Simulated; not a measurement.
## LiPt: computed properties

These are results of an electronic-structure code, DFT r2SCAN, scalar-relativistic, plane waves, PAW, not measurements.

Settings: cutoff 500 eV, Γ-centred mesh 18×18×10 on the computed 2-atom cell, Gaussian smearing of 0.10 eV; no spin polarisation.

The structure is relaxed at this level of theory with its symmetry kept. Whether it is the stable form of this composition wasn't checked.

```yaml
crystal:
  lattice:
    - [2.73949, 0.00000, 0.00000]
    - [-1.36974, 2.37247, 0.00000]
    - [0.00000, 0.00000, 4.18742]
  atoms:
    - { symbol: Li, position: [0.00000, 0.00000, 0.50000] }
    - { symbol: Pt, position: [0.66667, 0.33333, 0.00000] }
```

| Quantity | Value |
| --- | --- |
| Space group | P-6m2 (No. 187) |
| Volume per atom | 13.61 Å³ |
| Formation energy from the elements' standard states (uncorrected) | -0.636 eV/atom |
| Generalised Kohn–Sham band gap | none (metal) |
| Density of states at the Fermi level | 0.57 states/eV per cell |
| Löwdin character within 0.5 eV of the Fermi level | Pt 5d 64 %, Li 2s 20 %, Pt 6s 8 %, unprojected 8 % |
| Bulk modulus | 117 GPa |
| Its pressure derivative | 4.1 |
| Bader charges (e) | Li (1 in the cell) 0.86, Pt (1 in the cell) -0.86 |

Spin-orbit coupling is left out, which matters for the bands of heavy elements.

Cost: 6 runs of about 15 core-minutes in all, on Arm Neoverse N1 (shared hosts).